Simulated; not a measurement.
YbGe2Ru2:

```
Yb Ru Ge
1.0
    -2.10150    2.10150    4.88150
     2.10150   -2.10150    4.88150
     2.10150    2.10150   -4.88150
Yb Ru Ge
1 2 2
Cartesian
  0.0000 0.0000 0.0000
  2.1015 0.0000 2.4407
  0.0000 2.1015 2.4407
  0.0000 0.0000 6.1019
  0.0000 0.0000 3.6611
```

| Property | Result |
| --- | --- |
| Program | unnamed code |
| Task | single point |
| Functional | PBEsol |
| Potentials or basis | built-in PAW |
| Cutoff | 420 eV (not typed: the program's choice for these potentials) |
| k mesh | 9 × 9 × 9 |
| Occupations | fermi-dirac, width 0.05 eV |
| Spin | collinear spin, ferromagnetic start |
| Starting moments | [1.0, 1.0, 1.0, 0.0, 0.0] μB |

On this cell: pressure -0.4 GPa; largest force 0.801 eV/Å; net moment 0.00 μB per cell; site moments not listed; band gap on the k mesh none (metal or under the smearing width).

The same run follows on a disturbed copy (atoms moved at random, drawn with an rms of 0.05 Å):

```
CELL_PARAMETERS angstrom
-2.10150 2.10150 4.88150
2.10150 -2.10150 4.88150
2.10150 2.10150 -4.88150
ATOMIC_POSITIONS crystal
Yb 0.00471 0.00369 0.00162
Ru 0.25710 0.76053 0.51209
Ru 0.74852 0.24532 0.49860
Ge 0.63135 0.63494 0.00742
Ge 0.37885 0.37764 0.01015
```

Q: What does the disturbed cell give?

A: The energy (extrapolated to zero smearing) moves by -1.5 meV/atom; pressure 0.7 GPa; largest force 0.733 eV/Å; net moment 0.02 μB per cell; site moments Yb +0.02; Ru +0.00; Ge -0.00 μB; band gap on the k mesh none (metal or under the smearing width).

Forces in eV/Å, atoms in the order of the input:
```
Yb   0.064  0.031 -0.088
Ru  -0.296 -0.157 -0.159
Ru   0.534  0.249  0.437
Ge  -0.436  0.108  0.107
Ge   0.135 -0.230 -0.297
```

Stress tensor (GPa, compression positive):
```
 1.06  0.02  1.14
 0.02 -1.10 -0.65
 1.14 -0.65  2.19
```

Caveats: spin-orbit coupling is left out, which moves the levels of the heavy elements; the cell's inner coordinates are idealised or old, which leaves forces on the atoms; without U or exact exchange the f levels are misplaced, which can close gaps and shift moments and volumes; the PAW data sets come from PBE, with cores solved anew for the run's functional, which leaves a small shift of forces and pressure; the starting moments weren't kept.

Time and hardware: one of the runs behind this, the PBEsol single point (5 atoms in its input), needed 60 s of wall time on one thread of Intel Xeon at 2.3 GHz, with a peak memory of 0.81 GiB. The command was `dft run input.yaml --threads 1 --pin off --max-ram 3584MiB --backend cpu --events-out ev --progress --plain --runs-dir out`. The host was shared with other jobs. The program was a development build.
